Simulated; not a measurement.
Crystal: TiB2.

```
Ti B
1.0
     3.02920    0.00000    0.00000
    -1.51460    2.62336    0.00000
     0.00000    0.00000    3.22840
Ti B
1 2
Direct
  0.00000 0.00000 0.00000
  0.66667 0.33333 0.50000
  0.33333 0.66667 0.50000
```

Base run:

- Program: an electronic-structure code
- Functional: r2SCAN
- Potentials or basis: all-electron LAPW, scalar-relativistic
- Cutoff: 281 eV
- Density cutoff: 1125 eV
- Basis error allowed: 0.002 eV/atom
- k mesh: 10 × 10 × 8
- Occupations: fermi-dirac, width 0.05 eV
- Spin: no spin polarisation

Its results: pressure -1.2 GPa.

Question: The run is repeated on the same cell with these changes: functional from r2SCAN to LDA. What comes out?

Answer: Pressure -11.2 GPa.

Not every run made on this cell is shown here.

Run times: of two timed runs behind this (inputs of 3 atoms), the shorter needed 4.3 s of wall time and the longer 5.2 s, on 2 threads of Arm Neoverse V2. The hosts were shared, so the times are rough. The program was a development build.
